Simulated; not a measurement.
This session for a convergence test of the plane-wave cutoff of Hf2S, space group P6_3/mmc with the DFT code, driven from Python holds a mistake.

The cells in order, each with its output:

**Cell 1**
```python
import dft as az
import matplotlib.pyplot as plt
```

**Cell 2**
```python
structure = (
    az.Lattice.from_parameters(3.37427377, 3.37427377, 11.71740703, alpha=90, beta=90, gamma=120)
    .space_group(194)
    .atom("Hf", (2 / 3, 1 / 3, 0.89981164))
    .atom("S", (0.0, 0.0, 0.75))
)
```

**Cell 3**
```python
[site.symbol for site in structure.resolved().sites]
```
Output:
```text
['Hf', 'Hf', 'Hf', 'Hf', 'S', 'S']
```

**Cell 4**
```python
base = (
    structure.calculation()
    .occupations("cold")
    .scf(tolerance=1e-09, max_iterations=100)
    .kpoints(1, 1, 1)
    .functional("pbesol", dispersion="d3bj")
)
```

**Cell 5**
```python
rows = []
for value in [250, 300, 350, 400]:
    report = base.basis(value).run(threads=1).report
    rows.append((value, report["free_energy_ev"] / len(report["lattice"]["sites"]), report["n_iterations"], report["n_pw"]))
```
Output:
```text
DeckWarning: basis.ecutwfc = 250 eV is below the records' recommended 420 eV, and the density's cutoff is lower with it unless basis.ecutrho_ratio is high enough to keep the records' density cutoff: compare with a run at a higher cutoff
DeckWarning: basis.ecutwfc = 300 eV is below the records' recommended 420 eV, and the density's cutoff is lower with it unless basis.ecutrho_ratio is high enough to keep the records' density cutoff: compare with a run at a higher cutoff
DeckWarning: basis.ecutwfc = 350 eV is below the records' recommended 420 eV, and the density's cutoff is lower with it unless basis.ecutrho_ratio is high enough to keep the records' density cutoff: compare with a run at a higher cutoff
DeckWarning: basis.ecutwfc = 400 eV is below the records' recommended 420 eV, and the density's cutoff is lower with it unless basis.ecutrho_ratio is high enough to keep the records' density cutoff: compare with a run at a higher cutoff
```

**Cell 6**
```python
print(" cutoff (eV)   F/atom (eV)    iterations   plane waves")
for row in rows:
    print(f"{str(row[0]):>12s}  {row[1]:12.5f}  {row[2]:12d}  {row[3]:12d}")
```
Output:
```text
 cutoff (eV)   F/atom (eV)    iterations   plane waves
         250  -10692.59598            11          1057
         300  -10693.16370            11          1389
         350  -10693.20961            12          1703
         400  -10693.21434            12          2127
```

**Cell 7**
```python
for row in rows[:-1]:
    shift = 1000 * (row[1] - rows[-1][1])
    print(f"{row[0]}: {shift:+.2f} meV/atom" + ("  (within 1 meV)" if abs(shift) < 1 else ""))
plt.figure(figsize=(4.5, 3))
plt.plot([str(row[0]) for row in rows], [1000 * (row[1] - rows[-1][1]) for row in rows], "o-")
plt.xlabel("cutoff (eV)")
plt.ylabel("F - F(last) (meV/atom)")
plt.tight_layout()
plt.savefig("ecut.png", dpi=100)
```
Output:
```text
250: +618.36 meV/atom
300: +50.64 meV/atom
350: +4.73 meV/atom
```

No error stopped it. What is wrong with the input all the same?

The fault: a single k-point is too coarse for this small cell. The correction:

```diff
--- before
+++ after
@@
     .scf(tolerance=1e-09, max_iterations=100)
-    .kpoints(1, 1, 1)
+    .kpoints(8, 8, 2, center="gamma")
     .functional("pbesol", dispersion="d3bj")
```

The cells in order, each with its output:

(earlier cells as before)

In [4]:
```python
base = (
    structure.calculation()
    .occupations("cold")
    .scf(tolerance=1e-09, max_iterations=100)
    .kpoints(8, 8, 2, center="gamma")
    .functional("pbesol", dispersion="d3bj")
)
```

In [5]:
```python
rows = []
for value in [250, 300, 350, 400]:
    report = base.basis(value).run(threads=1).report
    rows.append((value, report["free_energy_ev"] / len(report["lattice"]["sites"]), report["n_iterations"], report["n_pw"]))
```
```text
DeckWarning: basis.ecutwfc = 250 eV is below the records' recommended 420 eV, and the density's cutoff is lower with it unless basis.ecutrho_ratio is high enough to keep the records' density cutoff: compare with a run at a higher cutoff
DeckWarning: basis.ecutwfc = 300 eV is below the records' recommended 420 eV, and the density's cutoff is lower with it unless basis.ecutrho_ratio is high enough to keep the records' density cutoff: compare with a run at a higher cutoff
DeckWarning: basis.ecutwfc = 350 eV is below the records' recommended 420 eV, and the density's cutoff is lower with it unless basis.ecutrho_ratio is high enough to keep the records' density cutoff: compare with a run at a higher cutoff
DeckWarning: basis.ecutwfc = 400 eV is below the records' recommended 420 eV, and the density's cutoff is lower with it unless basis.ecutrho_ratio is high enough to keep the records' density cutoff: compare with a run at a higher cutoff
```

In [6]:
```python
print(" cutoff (eV)   F/atom (eV)    iterations   plane waves")
for row in rows:
    print(f"{str(row[0]):>12s}  {row[1]:12.5f}  {row[2]:12d}  {row[3]:12d}")
```
```text
 cutoff (eV)   F/atom (eV)    iterations   plane waves
         250  -10694.56291            10          1057
         300  -10695.16164             9          1389
         350  -10695.22129            10          1703
         400  -10695.22428            10          2127
```

In [7]:
```python
for row in rows[:-1]:
    shift = 1000 * (row[1] - rows[-1][1])
    print(f"{row[0]}: {shift:+.2f} meV/atom" + ("  (within 1 meV)" if abs(shift) < 1 else ""))
plt.figure(figsize=(4.5, 3))
plt.plot([str(row[0]) for row in rows], [1000 * (row[1] - rows[-1][1]) for row in rows], "o-")
plt.xlabel("cutoff (eV)")
plt.ylabel("F - F(last) (meV/atom)")
plt.tight_layout()
plt.savefig("ecut.png", dpi=100)
```
```text
250: +661.37 meV/atom
300: +62.65 meV/atom
350: +3.00 meV/atom
```

Caveats:
- The run is spin-unpolarised.
- Dispersion corrections can be off by several per cent in the lattices of metals, and by several GPa in the pressure at a fixed cell.
- The mesh is modest for a metal, so energies can be off by several to tens of meV an atom and pressures by half a GPa or more; differences at equal mesh fare better.
- Spin-orbit coupling, which matters for elements this heavy, is left out.
- This cell is a computed structure, which may not be the phase found in nature.
- Warnings are shown shortened and without file and line.
- Shifts are counted from the last row, which is itself no proven limit.
- Wall time of the script: 25 s on 1 thread of Arm Neoverse V2, on a shared host, peak memory 0.54 GiB.
